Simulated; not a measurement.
A run of the program:

File input.yaml:

```yaml
crystal:
  lattice:
    - [0.0, 2.7342916492, 2.7342916492]
    - [2.7342916492, 0.0, 2.7342916492]
    - [2.7342916492, 2.7342916492, 0.0]
  atoms:
    - { symbol: Se, position: [0.5, 0.5, 0.5] }
    - { symbol: Mn, position: [0.0, 0.0, 0.0], spin: 4.0 }
hamiltonian:
  xc: { exchange: pbe, correlation: pbe, exx: { coeff: 0.25, omega: 0.4 } }
  pseudopotentials: { kind: paw }
magnetization:
  spin_polarized: true
kpoints:
  mp_grid: { grid: [4, 4, 4] }
scf:
  occupations: { method: fermi_dirac, width: 0.05 }
output:
  forces: true
  stress: true
  eigenvalues: true
  write_density: true
  write_potential: true
  elf: true
  volumetric_format: npy
```

Potentials or basis: built-in PAW.

Launch:

```bash
$ dft run input.yaml --threads 2 --pin off --max-ram 5632MiB --backend cpu --events-out ev --progress --plain --runs-dir out
```

Hardware: 2 threads of Intel(R) Xeon(R) Platinum 8259CL CPU @ 2.50GHz (Skylake/Cascade Lake), with other jobs on the host.

**Question.** Estimate the wall time of this run.

**Answer.** It took 28 s on 2 threads of Intel(R) Xeon(R) Platinum 8259CL CPU @ 2.50GHz (Skylake/Cascade Lake) (shared host), peak memory 0.71 GiB. Counts: scf iterations 27, plane waves 821, k points 8, bands 22.
